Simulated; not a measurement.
An input and the part of its output that reports the observables at the nuclei.

The start is a COD entry.

```yaml
crystal:
  lattice:
    - [3.9050373284, 2.2545743528, 4.9623183041]
    - [-3.9050373284, 2.2545743528, 4.9623183041]
    - [0.0, -4.5091487056, 4.9623183041]
  atoms:
    - { symbol: Na, position: [0.267, 0.267, 0.267] }
    - { symbol: Na, position: [0.733, 0.733, 0.733] }
    - { symbol: Na, position: [0.5, 0.5, 0.5] }
    - { symbol: Co, position: [0.0, 0.0, 0.0], spin: 4.0 }
    - { symbol: "N", position: [0.195, 0.195, 0.822] }
    - { symbol: "N", position: [0.822, 0.195, 0.195] }
    - { symbol: "N", position: [0.195, 0.822, 0.195] }
    - { symbol: "N", position: [0.805, 0.805, 0.178] }
    - { symbol: "N", position: [0.805, 0.178, 0.805] }
    - { symbol: "N", position: [0.178, 0.805, 0.805] }
    - { symbol: O, position: [0.283, 0.283, 0.909] }
    - { symbol: O, position: [0.909, 0.283, 0.283] }
    - { symbol: O, position: [0.283, 0.909, 0.283] }
    - { symbol: O, position: [0.717, 0.717, 0.091] }
    - { symbol: O, position: [0.717, 0.091, 0.717] }
    - { symbol: O, position: [0.091, 0.717, 0.717] }
    - { symbol: O, position: [0.239, 0.239, 0.632] }
    - { symbol: O, position: [0.632, 0.239, 0.239] }
    - { symbol: O, position: [0.239, 0.632, 0.239] }
    - { symbol: O, position: [0.761, 0.761, 0.368] }
    - { symbol: O, position: [0.761, 0.368, 0.761] }
    - { symbol: O, position: [0.368, 0.761, 0.761] }
magnetization:
  spin_polarized: true
kpoints:
  mp_grid: { grid: [4, 4, 4] }
scf:
  occupations: { method: fermi_dirac, width: 0.02 }
hamiltonian:
  xc: pbe
  pseudopotentials: { kind: paw }
output:
  forces: true
  stress: true
  populations: true
  efg:
    quadrupole_moments_barn: { Na: 0.104, Co: 0.42, "N": 0.02044, O: -0.02558 }
    contact_densities: true
  write_density: true
  write_potential: true
  elf: true
  volumetric_format: npy
relax:
  f_tol: 0.02
  max_steps: 60
```

```sh
dft run input.yaml --threads 4 --pin off --max-ram 8192MiB --backend cpu --events-out ev --progress --plain --runs-dir out
```

The run relaxes the ions first, and the block belongs to the relaxed positions.

Of the output, the block on the nuclei alone is shown; the set-up, the SCF iterations, energies, forces and stress are cut. One atom of each set with nearly equal values is shown.

```
--- PAW observables at the nuclei: V_zz in 10²¹ V/m², potentials from the cell's mean, atoms counted from 1 ---
  atom   1  Na V_zz =    -0.971213   η = 0.0000   by run symmetry: allowed   C_q = -2.4423 MHz
            electrostatic potential = -976.668143 V   contact ρ = 5903.956749 e/Å³   contact ρ_s (e/Å³): all electrons -0.000000, valence -0.000000
  atom   3  Na V_zz =    -0.205565   η = 0.0000   by run symmetry: allowed   C_q = -0.5169 MHz
            electrostatic potential = -976.372288 V   contact ρ = 5903.894997 e/Å³   contact ρ_s (e/Å³): all electrons -0.000000, valence -0.000000
  atom   4  Co V_zz =    -0.474549   η = 0.0000   by run symmetry: allowed   C_q = -4.8193 MHz
            electrostatic potential = -3377.303869 V   contact ρ = 114689.707941 e/Å³   contact ρ_s (e/Å³): all electrons -0.000000, valence -0.000000
  atom   5  N  V_zz =    -6.622239   η = 0.0176   by run symmetry: allowed   C_q = -3.2730 MHz
            electrostatic potential = -504.747235 V   contact ρ = 1415.635049 e/Å³   contact ρ_s (e/Å³): all electrons +0.000000, valence +0.000000
  atom  11  O  V_zz =   -19.215271   η = 0.6579   by run symmetry: allowed   C_q = +11.8851 MHz
            electrostatic potential = -617.073932 V   contact ρ = 2159.904053 e/Å³   contact ρ_s (e/Å³): all electrons -0.000000, valence -0.000000
  atom  17  O  V_zz =   -19.332940   η = 0.7649   by run symmetry: allowed   C_q = +11.9578 MHz
            electrostatic potential = -617.172277 V   contact ρ = 2159.430132 e/Å³   contact ρ_s (e/Å³): all electrons +0.000000, valence +0.000000
```

The relaxation (6 steps) took 83 s of wall time (5.4 min of CPU time) and 1.2 GiB at its peak, on 4 threads of Arm Neoverse V2 (aarch64; 8 cores open to the job, memory cap 8.0 GiB, no GPU), a shared host with a load of 0.8 a core.

With these PAW files V_zz is typically within 2 to 3 % of all-electron values, but misses above 10 % occur on Co. The database entry as given showed forces above 3 eV/Å or a pressure above 30 GPa, though relaxing it moves no atom far. The start moments die out, and the run ends without spin.
